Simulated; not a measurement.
A plane-wave DFT run (scalar-relativistic PAW potentials unless the input names others): input and command.

```yaml
crystal:
  lattice:
    - [0.0, 2.765551075, 3.0155584]
    - [2.6090365, 0.0, 3.0155584]
    - [2.6090365, 2.765551075, 0.0]
  atoms:
    - { symbol: Tl, position: [-0.0115830116, 0.0115830116, 0.0115830116] }
    - { symbol: F, position: [0.5115830116, 0.4884169884, 0.4884169884] }
basis:
  ecutwfc: 420
kpoints:
  mp_grid: { grid: [8, 8, 8] }
hamiltonian:
  xc: pbe
scf:
  occupations: { method: fermi_dirac, width: 0.3 }
  n_extra_bands: 0
  max_iter: 50
output:
  forces: true
  eigenvalues: true
  stress: true
```

```bash
dft run input.yaml --threads 1 --pin off --max-ram 1331MiB --backend cpu --events-out ev --progress --plain --runs-dir out
```

Question: What will the program do with this input?

Answer: The program refuses it, because of too few bands (scf.n_extra_bands: not typed → 0). Also changed, but not at fault: scf.occupations: {"method": "gaussian", "width": 0.02} → {"method": "fermi_dirac", "width": 0.3}. With the sound run's settings it is accepted.

Abridged log:
```
Error: inconsistent input (scf.n_extra_bands, scf.occupations.method): n_bands = 10 leaves no empty band above the 10 bands per channel that the deck's 20 electrons occupy, and the occupations search for the Fermi level (a smearing at a finite width, or tetrahedra): a level found among occupied bands alone can fill a metal as an insulator; raise scf.n_extra_bands until at least 11 bands are solved (omitted, it auto-derives to 15) (see scf.n_extra_bands in the input reference)
```